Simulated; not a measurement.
## GaN: what the electron mass says about interband coupling

Level of theory: DFT r2SCAN, scalar-relativistic, plane waves, PAW.

Settings: cutoff 500 eV, Γ-centred mesh 12×12×6 on the computed 4-atom cell, Gaussian smearing of 0.02 eV; no spin polarisation.

Relaxed cell: P6_3mc, a = 3.183 Å, b = 3.183 Å, c = 5.184 Å, α = 90.00°, β = 90.00°, γ = 120.00°, 4 atoms in the primitive cell.

The direct gap at Γ is 2.351 eV, and at Γ the conduction band has a mass of 0.1888 mₑ and the lightest hole 0.1863 mₑ, both along x.

Use two-band k·p theory to get the Kane energy. As an exercise, what mass follows if the true gap is 1.5 times the computed one (semilocal functionals can miss by more, threefold or worse in zinc and cadmium oxides)?

Coupling to the valence top alone gives mₑ/m* = 1 + E_P/E_g, so E_P = E_g (mₑ/m* − 1) = 2.351 × (5.30 − 1) = 10.1 eV. The light hole is the mirror band, mₑ/mₗₕ = E_P/E_g − 1, and gives 15.0 eV; the spread shows what other bands add. Fits to experiment give about 15 to 31 eV for common tetrahedral semiconductors; the figure from the electron is a net one, lowered by higher conduction bands, and semilocal functionals tend to give less. With E_P fixed and E_g = 3.53 eV the mass becomes 0.259 mₑ: in this model the mass grows with the gap, in proportion where E_P ≫ E_g, which is why functionals that close gaps give light electrons. A correction that opens the gap also strengthens the coupling, so the true mass usually rises less. Remote bands and spin-orbit splitting are left out of the model.

Timing: of two of the runs behind this (inputs of 4 atoms), the shorter took 16 s of wall time and the longer 1.7 min, on one thread of AMD EPYC 7R43 (Zen 3). Of these: r2SCAN single point, 1.7 min. Launch command: `dft run input.yaml --threads 1 --pin off --max-ram 2560MiB --backend cpu --events-out ev --progress --plain --runs-dir out`. The hosts were shared, and the program was a development build.
